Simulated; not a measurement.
## RbFe2As2: the effect of target pressure

RbFe2As2:

```
Rb As Fe
1.0
    -1.81906    1.81906    7.71132
     1.81906   -1.81906    7.71132
     1.81906    1.81906   -7.71132
Rb As Fe
1 2 2
Cartesian
  0.0000 0.0000 0.0000
  0.0000 0.0000 10.0320
  0.0000 0.0000 5.3906
  1.8191 0.0000 3.8557
  0.0000 1.8191 3.8557
```

The cell is a database's computed one.

Alike in all runs:

| Property | Result |
| --- | --- |
| Program | unnamed code |
| Task | relaxation of cell and atoms |
| Functional | PBEsol |
| Potentials or basis | built-in PAW |
| Cutoff | 420 eV (not typed: the program's choice for these potentials) |
| k mesh | 10 × 10 × 10 |
| Occupations | fermi-dirac, width 0.05 eV |
| Spin | collinear spin, ferromagnetic start |
| Starting moments | [0.0, 0.0, 0.0, 3.0, 3.0] μB |

Each run relaxes the cell or the atoms first.

```csv
target pressure,relaxed volume (Å³/atom),moment (μB)
0 GPa,19.73,1.46
2 GPa,?,?
5 GPa,18.22,1.53
10 GPa,17.20,1.53
20 GPa,15.82,1.48
```

**Question.** What does the run with target pressure 2 GPa give?

**Answer.** Relaxed volume 19.04 Å³/atom; moment 1.51 μB.

Worked out: In Murnaghan's law V^(-B') rises as a straight line in P. The other rows fit best with B' = 4.6, V0 = 19.73 Å³/atom and B0 = 52 GPa, which gives 19.04 Å³/atom at 2 GPa, against the run's 19.04. A parabola through the other rows of the moment, of slope 0.0115 μB per GPa there, gives 1.49 μB, against the run's 1.51.

Caveats: the plane-wave basis is chosen anew once the cell has moved, so the energies of steps on either side of that aren't comparable; only a ferromagnetic start was run, and an antiferromagnetic order may lie lower in energy; the PAW data sets come from PBE, with cores solved anew for the run's functional, which leaves a small shift of forces and pressure; the volume moved by over 15 % (some runs).

Cost: 5 timed runs behind this (PBEsol cell relaxation; inputs of 5 atoms) needed 4.3 to 6.1 min of wall time each (median 5 min), on 2 threads of Arm Neoverse V2. Launch command: `dft run input.yaml --threads 2 --pin off --max-ram 5632MiB --backend cpu --events-out ev --progress --plain --runs-dir out`. The hosts were shared, so the times are rough. The program was a development build.
